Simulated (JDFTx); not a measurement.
**BeSe under changes of volume**

One of the cells (16.290 Å³/atom); the others are scaled copies at fixed shape and fractional positions:

```
Se Be
1.0
     0.00000    2.53500    2.53500
     2.53500    0.00000    2.53500
     2.53500    2.53500    0.00000
Se Be
1 1
Direct
  0.75000 0.75000 0.75000
  0.00000 0.00000 0.00000
```

* Program: JDFTx 1.7.0 (patched build)
* Functional: PBE
* Potentials or basis: PseudoDojo-SR-PBE-0.5-standard
* Cutoff: 1197 eV
* Density cutoff: 9578 eV
* k mesh: 9 × 9 × 9
* Occupations: fermi-dirac, width 0.05 eV
* Spin: no spin polarisation

| volume (Å³/atom) | energy over the lowest point (meV/atom) | pressure (GPa) | gap on the mesh (eV) |
| --- | --- | --- | --- |
| 15.313 | 70.69 | 12.2 | 2.47 |
| 15.639 | 48.40 | 9.7 | 2.52 |
| 15.965 | 30.84 | 7.5 | 2.57 |
| 16.290 | 17.59 | 5.5 | 2.62 |
| 16.616 | ? | ? | ? |
| 16.942 | 2.50 | 2.0 | 2.70 |
| 17.268 | 0.00 | 0.5 | 2.74 |

What does the run at 16.616 Å³/atom give?

Energy over the lowest point 8.26 meV/atom; pressure 3.7 GPa; gap on the mesh 2.66 eV.

Worked out: A Birch-Murnaghan fit of order 3 (a polynomial in V^(-2/3)) to the other rows has its minimum at 17.37 Å³/atom, just outside them, with B0 = V·E''(V) = 76 GPa and B' = 3.8. It gives 8.25 meV/atom at 16.616 Å³/atom, against the run's 8.26, and -dE/dV = 3.7 GPa, against 3.7. A straight line through the other rows of the gap, of slope 2.24 eV per unit of ln V, gives 2.66 eV, against the run's 2.66.

Energies are extrapolated to zero smearing.

Caveats: an odd mesh through Γ misses points on the zone boundary, where band edges often lie. Spin-orbit coupling on Se is left out.

Time and hardware: 7 timed runs behind this (PBE equation of state; inputs of 2 atoms) took 69 s to 2.1 min of wall time each (median 2 min), on one thread of Arm Neoverse V1. Launch command: `jdftx -c 1 -i BeSe.in -o BeSe.out`. The hosts were shared with other jobs, which can slow a run.
